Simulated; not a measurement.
Ba₂NCl: what symmetry allows forces and stress to be

```xyz
4
Lattice="2.0661 1.1929 7.6479 -2.0661 1.1929 7.6479 0.0000 -2.3858 7.6479" Properties=species:S:1:pos:R:3 pbc="T T T"
Ba    0.0000    0.0000    5.3105
Ba    0.0000    0.2250   17.6333
N     0.0000    0.0000   11.4719
Cl    0.0000    0.0000    0.0000
```

The calculation used an electronic-structure code, DFT PBE, scalar-relativistic, plane waves, PAW.

Cutoff 420 eV; k points 9×9×9 on the computed 4-atom cell (Γ-centred); Gaussian smearing, width 0.02 eV; no spin polarisation.

This distorted cell has space group Cm, with 2 operations.

**Question.** Without a calculation: in which directions can each atom feel a force?

**Answer.** A force must be left unchanged by every operation that keeps its atom in place, so it lies in the space that those operations leave fixed. Atoms that the group maps onto each other feel forces of one size.
| atom | site symmetry | operations at the site | equivalent to atom | allowed force (Cartesian) |
| --- | --- | --- | --- | --- |
| Ba1 | m | 2 | 1 | in the plane normal to (1.00, 0.00, 0.00) |
| Ba2 | m | 2 | 2 | in the plane normal to (1.00, 0.00, 0.00) |
| N3 | m | 2 | 3 | in the plane normal to (1.00, 0.00, 0.00) |
| Cl4 | m | 2 | 4 | in the plane normal to (1.00, 0.00, 0.00) |

That leaves 8 independent force components of 12, tied by 2 conditions that the forces sum to zero, so 6 remain. A relaxation in this cell that keeps the symmetry moves the atoms in these directions alone.

**Question.** And the stress tensor?

**Answer.** It must be invariant under the point group, which leaves 4 independent components: xz, xy vanish.

**Question.** Do the computed values obey this?

**Answer.** Yes. Forces (eV/Å):
```
Ba1  0.000  0.182 -0.122
Ba2  0.000 -0.247  0.070
N3   0.000 -0.026  0.090
Cl4  0.000  0.092 -0.038
```

Stress (GPa, compression positive, xx yy zz yz xz xy): -0.62 0.42 0.08 0.39 0.00 0.00. The program imposes the same operations on density, forces and stress, so this confirms the analysis and is no independent test of the calculation.

Cost: the PBE single point behind this (4 atoms in its input) took 82 s of wall time on one thread (processor not recorded). Launch command: `dft run input.yaml --threads 1 --pin off --max-ram 1331MiB --backend cpu --events-out ev --progress --plain --runs-dir out`. The program was a development build.
